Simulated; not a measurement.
# Ir (Iridium): elastic constants, part 1 of 2

The task, for Ir (Iridium): relax to small forces and stress and compute the elastic constants.

The COD entry's cell or inner coordinates are ideal or old and differ from later refinements, so a difference from it is no clean test against experiment.

Computed with an electronic-structure code (DFT r2SCAN, scalar-relativistic, plane waves, PAW, unless a step's input says otherwise).

1 further run of the same task is left out (set aside as unsound or not needed).

**Measured values to compare with.**

Iridium (fcc metal, Fm-3m): electronic spectra and dielectric response

Iridium is a face-centred cubic metal held together largely by a broad, partly filled 5d band that crosses the Fermi level, so its low-energy optical response joins free-carrier and interband parts. Reflectivity of a sputtered polycrystalline film on oxidised silicon at room temperature, analysed by Kramers–Kronig transformation and Drude–Lorentz fitting, gives a bound-charge dielectric constant at zero frequency of 48 ± 10 [3]. This excludes the Drude term and corresponds to the interband part of a calculated response. Because the crystal is cubic, the film gives the same optical information as a single crystal [3]. The interband absorption peaks include those at 1.0, 1.9, 3.1 and 4.2 eV; they are assigned to transitions from occupied to empty 5d bands with the help of a calculated density of states [3].

Valence-band photoemission on iridium powder places the d-band centre at −3.99 eV relative to the Fermi level [4]. The spectrum samples occupied states only, so a centre taken over the whole d band would lie higher.

The empty 5d states appear at the L₃ edge. The fitted white-line maximum of a powder at room temperature is at 11218.1 ± 0.1 eV [1], while the first derivative for a metal foil gives a threshold of 11215.8 eV [2]. The two mark different points of the edge and need not coincide.

For the metallic component of the 4f₇/₂ and 4f₅/₂ core levels, photoemission gives about 61.0 and 64.0 eV in an anodised Ir(Ni) film on glassy carbon [5], and 60.8 and 63.8 eV in a partly oxidised film grown by atomic layer deposition on NiO/Ni/ZrO₂/n-Si [6]. The spin-orbit splitting is 3.0 eV in both.

Sources

[1] "Spin-Orbit Coupling in Iridium-Based 5d Compounds Probed by X-ray Absorption Spectroscopy" (2012, arXiv:1205.6540)
[2] "Iridium Single Atoms to Nanoparticles: Nurturing the Local Synergy with Cobalt‐Oxide Supported Palladium Nanoparticles for Oxygen Reduction Reaction" (2024, doi:10.1002/advs.202404076)
[3] "Dielectric constants of Ir, Ru, Pt, and IrO2: Contributions from bound charges" (2006, arXiv:cond-mat/0607027)
[4] "Sub-10-nm-sized Au@AuxIr1−x metal-core/alloy-shell nanoparticles as highly durable catalysts for acidic water splitting" (2024, doi:10.1093/nsr/nwae056)
[5] "Oxygen Evolution Reaction at IrO2/Ir(Ni) Film Electrodes Prepared by Galvanic Replacement and Anodization: Effect of Precursor Ni Film Thickness" (2019, doi:10.3390/molecules24112095)
[6] "Atomically dispersed iridium catalysts on silicon photoanode for efficient photoelectrochemical water splitting" (2023, doi:10.1038/s41467-023-36335-0)

The values used for the comparison:

From “Phase stability and electronic structure of iridium metal at the megabar range”, 2019, pmc:6586894, for a powder of Ir: bulk modulus 339 ± 3 GPa; lattice constant a 3.837 ± 0.001 Å.

The runs below are set against these values where they give the same quantity.

**1. The structure to begin with**

The structure is cubic, space group Fm-3m (No. 225). The conventional cell has a = 3.844 Å, b = 3.844 Å, c = 3.844 Å, α = 90.00°, β = 90.00°, γ = 90.00°. Around Ir (site symmetry m-3m) lie 12 Ir at 2.72 Å.

Coordinates:

```
CELL_PARAMETERS angstrom
0.00000 1.92208 1.92208
1.92208 0.00000 1.92208
1.92208 1.92208 0.00000
ATOMIC_POSITIONS crystal
Ir 0.00000 0.00000 0.00000
```

This cell was relaxed beforehand with the same method: volume 14.20 Å³/atom, gap on the mesh none (metal).

**2. Tight relaxation for the response runs, with the smearing for a metal**

Response runs need a geometry at rest under their own mesh and occupations; hence this stricter relaxation.

input.yaml reads:

```yaml
crystal:
  lattice:
    - [0.0, 1.9220797794, 1.9220797794]
    - [1.9220797794, 0.0, 1.9220797794]
    - [1.9220797794, 1.9220797794, 0.0]
  atoms:
    - { symbol: Ir, position: [0.0, 0.0, 0.0] }
basis:
  ecutwfc: 500
kpoints:
  mp_grid: { grid: [20, 20, 20] }
hamiltonian:
  xc: r2scan
scf:
  occupations: { method: fermi_dirac, width: 0.15 }
output:
  forces: true
  stress: true
  eigenvalues: true
relax:
  adjacent_minimum: "off"
  f_tol: 0.001
  max_steps: 60
  cell: { stress_tol: 0.01 }
```

Run with:

```sh
$ dft run input.yaml --threads 1 --pin off --max-ram 2560MiB --backend cpu --events-out ev --progress --plain --runs-dir out
```

Log:

```text
Warning: RAYON_NUM_THREADS=1 ignored (pool sized by the plan → 1); use --threads N
Engine: dft, x86_64-unknown-linux-gnu
Pseudopotentials: kind: paw
Pseudopotential: Ir, paw, valence charge 17, recommended cutoff 500 eV (meta_gga), Ir.paw
Functional definition: r2SCAN
  parameter k0 = 0.174
  parameter k1 = 0.065
  parameter a1 = 4.9479
  exchange = r2scan_x(k0 = k0, k1 = k1, a1 = a1)
  correlation = r2scan_c
Crystal: 1 atoms, lattice volume = 14.202 Å³
Basis set: ecut = 500 eV, 339 PW (Γ), exchange–correlation on 80×80×80 points (64 copies of the dense FFT grid, shifted against one another)
Bands: 13, of which v1, the nominal top of the filled ones, is band 9 counted from 1 (8 counted from 0)
Symmetry: 48 space group operations
Space group: Fm-3m (ITA 225), of the structure as read, at distance tolerance 2.4e-5 Å
k-points: 256 of 8000
Non-local potential: Ir, projectors of the file, l = 0: 3, l = 1: 2, l = 2: 2, l = 3: 1
PAW form: soft (Blöchl's): semilocal exchange-correlation on the pseudo side does not see the compensation charge
PAW frozen core: Ir, regenerated for the run's functional (the file was generated under x = pbe(κ = 0.804, μ = 0.2195149727645171), c = pbe(β = 0.06672455060314922))
PAW one-centre angular grid: Ir, 590 points (default); XC on 160 Gauss nodes
Initial density: superposition of atomic densities (neutral atoms: chi_scale 0, normalization atom), corrected by the library's trained network
Initial wavefunctions: pseudopotential atomic-orbital guess
Functional: x = r2scan, c = r2scan; τ floored in thin density (d = 2e-4 eV/Å³)
SCF iter   1: F=—  HF=-11948.729628 eV  |F-HF|=—  |Δ(HF+E_count)|=         —  Δρ=1.10e-2  dr2=7.89e-3  dr2_τ=3.70e-2  ethr=1.77e-3  ⟨swp⟩=5.0  Hψ=18811  notcnv=0
preconditioner: auto → none  [metal: Δε(μ)=0.003 eV  Ē_g=14.890 eV  σ=0.150 eV  W_gap=0.01  n_scr=0 (ndim 8)  ℏωp=29.6 eV  f_vac=0.000  D(μ)=0.85/eV (n_scr^D=14)]
SCF iter   2: F=—  HF=-11948.755800 eV  |F-HF|=—  |Δ(HF+E_count)|=   2.62e-2  Δρ=5.03e-3  dr2=8.19e-4  dr2_τ=4.56e-4  ethr=4.64e-5  ⟨swp⟩=2.0  Hψ=7562  notcnv=0
SCF iter   3: F=—  HF=-11948.756464 eV  |F-HF|=—  |Δ(HF+E_count)|=   6.64e-4  Δρ=1.64e-3  dr2=8.29e-5  dr2_τ=2.66e-5  ethr=4.82e-6  ⟨swp⟩=2.0  Hψ=4130  notcnv=0
SCF iter   4: F=—  HF=-11948.756545 eV  |F-HF|=—  |Δ(HF+E_count)|=   8.12e-5  Δρ=1.32e-4  dr2=9.28e-7  dr2_τ=1.05e-7  ethr=4.88e-7  ⟨swp⟩=2.3  Hψ=4811  notcnv=0
SCF iter   5: F=—  HF=-11948.756546 eV  |F-HF|=—  |Δ(HF+E_count)|=   7.85e-7  Δρ=3.41e-5  dr2=1.01e-7  dr2_τ=1.45e-8  ethr=5.46e-9  ⟨swp⟩=2.1  Hψ=5106  notcnv=0
SCF iter   6: F=-11948.756546 eV  HF=-11948.756546 eV  |F-HF|=6.55e-11  |Δ(HF+E_count)|=   2.99e-8  Δρ=1.05e-5  dr2=1.06e-8  dr2_τ=9.30e-10  ethr=5.88e-10  ⟨swp⟩=4.3  Hψ=10890  notcnv=0
SCF 1 converged in 6 iterations: F = -11948.756546 eV  dr2 = 1.06e-8
relax step   1: F+E_penalty+E_count = -11948.75654598 eV  Δ(F+E_penalty+E_count) = +0.000e0 eV  max|allowed force component| = 0.000e0 eV/Å  Δτ_max = 0.0000 Å  P = +0.574 GPa  Ω = 14.202 Å³  (6 SCF iters, dr2 threshold 1.00e-7 eV, accepted)
Crystal: 1 atoms, lattice volume = 14.263 Å³
Initial density: handed on by an earlier stage of this run
Initial wavefunctions: those handed on with the density
iter 1 solved again at ethr=6.87e-8 eV; its pass at ethr=3.10e-3 eV (dr2=1.17e-5 eV) is discarded
SCF iter   1: F=—  HF=-11948.755818 eV  |F-HF|=—  |Δ(HF+E_count)|=         —  Δρ=3.14e-4  dr2=1.27e-5  dr2_τ=6.84e-4  ethr=6.87e-8  ⟨swp⟩=2.0  Hψ=21272  notcnv=0
preconditioner: auto → none  [metal: Δε(μ)=0.032 eV  Ē_g=14.793 eV  σ=0.150 eV  W_gap=0.05  n_scr=0 (ndim 8)  ℏωp=29.5 eV  f_vac=0.000  D(μ)=0.85/eV (n_scr^D=14)]
SCF iter   2: F=—  HF=-11948.756410 eV  |F-HF|=—  |Δ(HF+E_count)|=   5.93e-4  Δρ=2.07e-4  dr2=5.20e-6  dr2_τ=2.38e-6  ethr=6.87e-8  ⟨swp⟩=2.0  Hψ=5543  notcnv=0
SCF iter   3: F=—  HF=-11948.756409 eV  |F-HF|=—  |Δ(HF+E_count)|=   1.45e-6  Δρ=8.94e-5  dr2=7.22e-7  dr2_τ=1.50e-7  ethr=3.06e-8  ⟨swp⟩=2.3  Hψ=4660  notcnv=0
SCF iter   4: F=—  HF=-11948.756409 eV  |F-HF|=—  |Δ(HF+E_count)|=   3.90e-7  Δρ=4.76e-5  dr2=3.12e-7  dr2_τ=3.61e-8  ethr=4.25e-9  ⟨swp⟩=2.0  Hψ=5288  notcnv=0
SCF iter   5: F=-11948.756409 eV  HF=-11948.756409 eV  |F-HF|=4.16e-8  |Δ(HF+E_count)|=   8.12e-8  Δρ=2.05e-5  dr2=5.80e-8  dr2_τ=2.81e-9  ethr=5.88e-10  ⟨swp⟩=2.3  Hψ=11198  notcnv=0
SCF 2 converged in 5 iterations: F = -11948.756409 eV  dr2 = 5.80e-8
relax step   2: F+E_penalty+E_count = -11948.75640909 eV  Δ(F+E_penalty+E_count) = +1.369e-4 eV  max|allowed force component| = 0.000e0 eV/Å  Δτ_max = 0.0000 Å  P = -1.043 GPa  Ω = 14.263 Å³  energy of the carried Pulay correction = -4.517e-5 eV  (5 SCF iters, dr2 threshold 1.00e-7 eV, rejected (line search))
Crystal: 1 atoms, lattice volume = 14.224 Å³
iter 1 solved again at ethr=2.08e-8 eV; its pass at ethr=3.10e-3 eV (dr2=3.53e-6 eV) is discarded
SCF iter   1: F=—  HF=-11948.756326 eV  |F-HF|=—  |Δ(HF+E_count)|=         —  Δρ=1.73e-4  dr2=3.71e-6  dr2_τ=2.86e-4  ethr=2.08e-8  ⟨swp⟩=2.0  Hψ=21304  notcnv=0
preconditioner: auto → none  [metal: Δε(μ)=0.031 eV  Ē_g=14.836 eV  σ=0.150 eV  W_gap=0.05  n_scr=0 (ndim 8)  ℏωp=29.5 eV  f_vac=0.000  D(μ)=0.85/eV (n_scr^D=14)]
SCF iter   2: F=—  HF=-11948.756573 eV  |F-HF|=—  |Δ(HF+E_count)|=   2.47e-4  Δρ=1.26e-4  dr2=1.91e-6  dr2_τ=7.72e-7  ethr=2.08e-8  ⟨swp⟩=2.0  Hψ=5564  notcnv=0
SCF iter   3: F=—  HF=-11948.756569 eV  |F-HF|=—  |Δ(HF+E_count)|=   4.59e-6  Δρ=5.90e-5  dr2=3.14e-7  dr2_τ=6.18e-8  ethr=1.12e-8  ⟨swp⟩=2.1  Hψ=4550  notcnv=0
SCF iter   4: F=—  HF=-11948.756569 eV  |F-HF|=—  |Δ(HF+E_count)|=   1.90e-7  Δρ=3.36e-5  dr2=1.55e-7  dr2_τ=1.79e-8  ethr=1.85e-9  ⟨swp⟩=2.0  Hψ=5289  notcnv=0
SCF iter   5: F=—  HF=-11948.756569 eV  |F-HF|=—  |Δ(HF+E_count)|=   4.03e-8  Δρ=1.52e-5  dr2=3.19e-8  dr2_τ=1.53e-9  ethr=9.12e-10  ⟨swp⟩=2.0  Hψ=4489  notcnv=0
SCF iter   6: F=—  HF=-11948.756569 eV  |F-HF|=—  |Δ(HF+E_count)|=   9.12e-9  Δρ=5.31e-6  dr2=3.84e-9  dr2_τ=2.49e-10  ethr=1.88e-10  ⟨swp⟩=2.5  Hψ=4878  notcnv=0
SCF iter   7: F=—  HF=-11948.756569 eV  |F-HF|=—  |Δ(HF+E_count)|=  9.44e-10  Δρ=2.24e-6  dr2=6.73e-10  dr2_τ=6.40e-11  ethr=2.26e-11  ⟨swp⟩=2.0  Hψ=4439  notcnv=0
SCF iter   8: F=—  HF=-11948.756569 eV  |F-HF|=—  |Δ(HF+E_count)|=  1.75e-10  Δρ=6.38e-7  dr2=5.35e-11  dr2_τ=5.44e-12  ethr=3.96e-12  ⟨swp⟩=2.6  Hψ=4763  notcnv=0
SCF iter   9: F=—  HF=-11948.756569 eV  |F-HF|=—  |Δ(HF+E_count)|=  1.09e-11  Δρ=9.77e-8  dr2=1.23e-12  dr2_τ=1.33e-13  ethr=3.14e-13 (applied; sched 1.00e-12)  ⟨swp⟩=2.3  Hψ=4683  notcnv=0
SCF iter  10: F=-11948.756569 eV  HF=-11948.756569 eV  |F-HF|=0.00e0  |Δ(HF+E_count)|=  7.28e-12  Δρ=3.21e-9  dr2=3.62e-16  dr2_τ=1.19e-15  ethr=1.00e-12  ⟨swp⟩=4.1  Hψ=11117  notcnv=0
SCF 3 converged in 10 iterations: F = -11948.756569 eV  dr2 = 3.62e-16
relax step   3: F+E_penalty+E_count = -11948.75656872 eV  Δ(F+E_penalty+E_count) = -2.275e-5 eV  max|allowed force component| = 0.000e0 eV/Å  Δτ_max = 0.0000 Å  P = -0.004 GPa  Ω = 14.224 Å³  energy of the carried Pulay correction = -1.602e-5 eV  (10 SCF iters, accepted)
Initial wavefunctions: pseudopotential atomic-orbital guess (no wavefunctions were taken with the density)
iter 1 solved again at ethr=9.85e-9 eV; its pass at ethr=3.10e-3 eV (dr2=1.67e-6 eV) is discarded
SCF iter   1: F=—  HF=-11948.756590 eV  |F-HF|=—  |Δ(HF+E_count)|=         —  Δρ=7.31e-6  dr2=9.13e-10  dr2_τ=1.27e-8  ethr=9.85e-9  ⟨swp⟩=3.0  Hψ=27389  notcnv=0
preconditioner: auto → none  [metal: Δε(μ)=0.031 eV  Ē_g=14.833 eV  σ=0.150 eV  W_gap=0.05  n_scr=0 (ndim 8)  ℏωp=29.5 eV  f_vac=0.000  D(μ)=0.85/eV (n_scr^D=14)]
SCF iter   2: F=—  HF=-11948.756590 eV  |F-HF|=—  |Δ(HF+E_count)|=   1.43e-9  Δρ=3.63e-6  dr2=2.16e-10  dr2_τ=2.51e-10  ethr=5.37e-12  ⟨swp⟩=2.2  Hψ=5628  notcnv=0
SCF iter   3: F=—  HF=-11948.756590 eV  |F-HF|=—  |Δ(HF+E_count)|=  1.91e-10  Δρ=1.95e-7  dr2=3.57e-12  dr2_τ=9.10e-13  ethr=1.27e-12  ⟨swp⟩=2.3  Hψ=5334  notcnv=0
SCF iter   4: F=-11948.756590 eV  HF=-11948.756590 eV  |F-HF|=7.28e-12  |Δ(HF+E_count)|=    0.00e0  Δρ=7.19e-8  dr2=1.46e-13  dr2_τ=1.35e-13  ethr=1.00e-12  ⟨swp⟩=4.6  Hψ=11913  notcnv=0
SCF 4 converged in 4 iterations: F = -11948.756590 eV  dr2 = 1.46e-13
relax step   4: F+E_penalty+E_count = -11948.75659036 eV  Δ(F+E_penalty+E_count) = -2.163e-5 eV  max|allowed force component| = 0.000e0 eV/Å  Δτ_max = 0.0000 Å  P = -0.003 GPa  Ω = 14.224 Å³  stress off target by 2.89e-3 GPa  SCF on the basis re-selected at this cell (its energy is not comparable with the rows above)  (4 SCF iters)
basis re-selected at this cell: Δ(F+E_penalty+E_count) = -2.163e-5 eV, ΔP = +0.001 GPa vs the last step (what re-selecting the basis moved, of the pressure what is left beyond the Pulay correction that the steps carried, after the strain that the cell walked since its last selection, with what the two solves' SCF thresholds leave and, on support functions, any second-order correction that the steps lacked; it is no measure of the basis error at this ecutwfc). This SCF's stress stands 2.89e-3 GPa from its target on what of the cell is left free (relax.cell.stress_tol is 1.00e-2 GPa) and its largest allowed force component is 0.00e0 eV/Å (relax.f_tol is 1.00e-3 eV/Å): within both
SCF converged after 4 iterations
Free energy (F): -11948.756590 eV
Harris-Foulkes:  -11948.756590 eV  (|F-HF|=7.28e-12)
Internal energy: -11948.691607 eV  (E = F + TS)
E sigma→0 (E₀):  -11948.724099 eV
Entropy (-TS):   -0.064983 eV (-64.983 meV/atom)
Fermi energy:    25.371074 eV
--- Per-component energies (eV) ---
  E_band       = -103.149807
  E_kinetic    = 623.468110
  E_local      = -1072.420338  (includes V_loc(G=0)·N_el)
  E_nonlocal   = 73.942206
  E_hartree    = 412.198683
  E_xc         = -255.458971
  E_vxc        = -333.559476  (∫ρ·V_xc dr)
  E_paw        = -9249.702143  (= ΣΔE_a)
  E_vpaw       = -239.685322  (= ΣTr[D̂ρ^β])
  E_aug_tail   = -0.000017  (compensation charges beyond the density's cutoff)
  E_vtau       = 20.707668  (kinetic-family band-sum trace: ∫τ·v_τ [+ j·A + Jᵃ·Aᵃ] dr)
  E_ewald      = -2480.402244
  E_core_change = -0.316894  (= ΣΔE_core)
  E_smearing   = -0.064983  (= −TS)
  E_closure    = 0.000000  (closes the sum)
  Σ components = -11948.756590   (vs F -11948.756590, Δ=0.00e0)
--- Forces (eV/Å), atoms counted from 1 ---
  atom   1  Ir     0.00000000     0.00000000     0.00000000
  max |Σ_I F_I| component: 8.22e-33 eV/Å
--- Stress (GPa, compression-positive) ---
       -0.002894      -0.000000      -0.000000
       -0.000000      -0.002894      -0.000000
       -0.000000       0.000000      -0.002894
  P = ⅓ Tr σ = -0.0029 GPa (-0.029 kbar)
--- Band table (eV; the first three rows and the last of 256) ---
  k-point 0: bands = ["-69.5167", "-25.3524", "-25.3524", "-25.3524", "13.9544", "21.4355", "21.4355", "21.4355", "24.1276", "24.1276", "39.6786", "45.4413", "45.4413"]
  k-point 1: bands = ["-69.5149", "-25.3736", "-25.3552", "-25.3552", "14.0712", "21.3720", "21.4859", "21.4859", "24.0945", "24.0945", "39.8799", "44.9087", "45.6331"]
  k-point 2: bands = ["-69.5098", "-25.4350", "-25.3636", "-25.3636", "14.4117", "21.2041", "21.6214", "21.6214", "24.0172", "24.0172", "40.4438", "43.7404", "46.1958"]
  k-point 255: bands = ["-69.4191", "-25.9028", "-25.9028", "-25.6690", "18.9700", "20.3921", "20.3921", "23.5183", "26.9814", "34.0015", "34.8218", "34.8218", "39.2820"]
--- Relaxed structure (3 steps of the walk, 2 accepted, 1 SCFs on fresh bases) ---
  F+E_penalty+E_count = -11948.75659036 eV   max|allowed force component| = 0.000e0 eV/Å   (the final SCF, on the basis selected at the relaxed cell)
  cell:  # Å, volume = 14.2237 Å³
    - [-1.4012273090462873e-34, 1.9230643235584233, 1.9230643235584233]
    - [1.9230643235584233, -1.9107645123358464e-34, 1.9230643235584233]
    - [1.9230643235584233, 1.9230643235584233, -7.643058049343385e-35]
  atoms:
    - { symbol: Ir, position: [0.0, 0.0, 0.0] }
```

It took 27 s on 1 thread of Intel Xeon Platinum 8259CL at 2.50GHz (Skylake/Cascade Lake), shared host; peak memory 0.45 GiB.

The steps of the relaxation:

```
step  E - E(step 1) (eV/cell)  largest force component (eV/Å)  pressure (GPa)  volume (Å³)
   1                   0.0000                          0.0000            0.57        14.20
   2                   0.0001                          0.0000           -1.04        14.26
   3                   0.0000                          0.0000            0.00        14.22
   4                   0.0000                          0.0000            0.00        14.22
```

Step 1 is the start. Step 4 repeats the geometry before it on a plane-wave basis chosen anew for that cell, so its energy need not be comparable with the rows above. Step 2 was tried and not accepted.

Lengths and angles in the start's conventional setting:

|  | before | after | change |
| --- | --- | --- | --- |
| a (Å) | 3.844 | 3.846 | +0.1 % |
| b (Å) | 3.844 | 3.846 | +0.1 % |
| c (Å) | 3.844 | 3.846 | +0.1 % |
| volume (Å³/atom) | 14.20 | 14.22 | +0.2 % |
| shortest distance (Å) | 2.718 | 2.720 | +0.1 % |
| space group (0.01 Å) | Fm-3m | Fm-3m | same |

The run keeps the 48 symmetry operations of the start, so it could not have lowered the symmetry.

(Continued in part 2 of 2.)
